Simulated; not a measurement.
CsH: short molecular dynamics at 1200 K

Level of theory: DFT PBE, scalar-relativistic, plane waves, PAW. Settings: plane waves to 420 eV, k-mesh 2×2×2 (shifted by 0.5, 0.5, 0.5 steps), Fermi–Dirac smearing 0.1 eV. The mesh is coarse. Spin–orbit coupling is left out, which matters for the heavy elements here. No spin polarisation.

16 atoms, starting at 1.04 times the perfect crystal's volume (space group Fm-3m, the cell as given, not relaxed at this level); Langevin thermostat at 1200 K (friction 0.02 fs⁻¹), fixed cell; 39 steps of 0.25 fs. The run is short and not equilibrated.

First frame:

```xyz
16
Lattice="-6.4599 6.4599 0.0000 0.0000 6.4599 -6.4599 -6.4599 0.0000 -6.4599" Properties=species:S:1:pos:R:3 pbc="T T T"
Cs   -3.2300    3.2300   -6.4599
Cs   -3.2300    0.0000   -3.2300
Cs    0.0000    3.2300   -3.2300
Cs    0.0000    0.0000    0.0000
Cs   -6.4599    6.4599   -6.4599
Cs   -6.4599    3.2300   -3.2300
Cs   -3.2300    6.4599   -3.2300
Cs   -3.2300    3.2300    0.0000
H    -6.4599    6.4599   -9.6899
H    -6.4599    3.2300   -6.4599
H    -3.2300    6.4599   -6.4599
H    -3.2300    3.2300   -3.2300
H    -9.6899    9.6899   -9.6899
H    -9.6899    6.4599   -6.4599
H    -6.4599    9.6899   -6.4599
H    -6.4599    6.4599   -3.2300
```

| Item | Value |
| --- | --- |
| Mean temperature over the second half | 960 K |
| Mean pressure over the second half (kinetic part included) | 0.5 GPa |
| Mean potential energy above the perfect crystal (as given, at volume ratio 1; besides heat the difference comes from the volume, 4 % larger; its own run had another smearing, without effect beside its gap) | 24 meV/atom |
| Mean-square drift of Cs from first to last step (mean shift of all atoms removed) | 0.00 Å² |
| Mean-square drift of H from first to last step (mean shift of all atoms removed) | 0.19 Å² |

Pair distribution functions g(r), second half of the run, up to half the cell's height:

```csv
r (Å),Cs-H
2.55,0.0
2.65,0.1
2.75,0.5
2.85,1.2
2.95,3.5
3.05,1.8
3.15,6.5
3.25,7.1
3.35,4.8
3.45,2.4
3.55,2.2
3.65,0.6
```

Along the run (potential energy from its first value; pressure with the kinetic part):

| t (fs) | T (K) | ΔE_pot (meV/atom) | P (GPa) |
| --- | --- | --- | --- |
| 0.00 | 1125 | 0.0 | 0.4 |
| 0.25 | 1053 | 0.0 | 0.3 |
| 0.50 | 1084 | 0.1 | 0.3 |
| 0.75 | 1047 | 0.3 | 0.3 |
| 1.00 | 1042 | 0.5 | 0.3 |
| 1.25 | 1119 | 0.8 | 0.4 |
| 1.50 | 1123 | 1.1 | 0.4 |
| 1.75 | 1168 | 1.5 | 0.4 |
| 2.00 | 1141 | 2.0 | 0.4 |
| 2.25 | 1140 | 2.5 | 0.4 |
| 2.50 | 1130 | 3.1 | 0.4 |
| 2.75 | 1113 | 3.8 | 0.4 |
| 3.00 | 1070 | 4.4 | 0.4 |
| 3.25 | 1005 | 5.1 | 0.4 |
| 3.50 | 1070 | 5.9 | 0.4 |
| 3.75 | 1074 | 6.7 | 0.4 |
| 4.00 | 1118 | 7.5 | 0.4 |
| 4.25 | 1086 | 8.5 | 0.4 |
| 4.50 | 1076 | 9.4 | 0.4 |
| 4.75 | 1062 | 10.5 | 0.4 |
| 5.00 | 1040 | 11.6 | 0.4 |
| 5.25 | 1049 | 12.7 | 0.4 |
| 5.50 | 1026 | 13.9 | 0.4 |
| 5.75 | 938 | 15.1 | 0.4 |
| 6.00 | 967 | 16.4 | 0.4 |
| 6.25 | 959 | 17.7 | 0.5 |
| 6.50 | 992 | 19.0 | 0.5 |
| 6.75 | 962 | 20.3 | 0.5 |
| 7.00 | 938 | 21.6 | 0.5 |
| 7.25 | 949 | 22.9 | 0.5 |
| 7.50 | 982 | 24.3 | 0.5 |
| 7.75 | 993 | 25.7 | 0.5 |
| 8.00 | 997 | 27.1 | 0.6 |
| 8.25 | 1009 | 28.6 | 0.6 |
| 8.50 | 969 | 30.1 | 0.6 |
| 8.75 | 948 | 31.7 | 0.6 |
| 9.00 | 909 | 33.3 | 0.6 |
| 9.25 | 888 | 34.9 | 0.6 |
| 9.50 | 842 | 36.6 | 0.6 |
| 9.75 | 842 | 38.2 | 0.6 |

Wall times with 16 atoms in the input: PBE single point, 2.6 s; PBE dynamics run, 63 s. They ran on 4 threads (processor not recorded). Launch command: `dft run input.yaml --threads 4 --pin off --max-ram 5120MiB --backend cpu --events-out ev --progress --plain --runs-dir out`. The times give a sense of scale, and aren't a controlled comparison. The program was a development build.
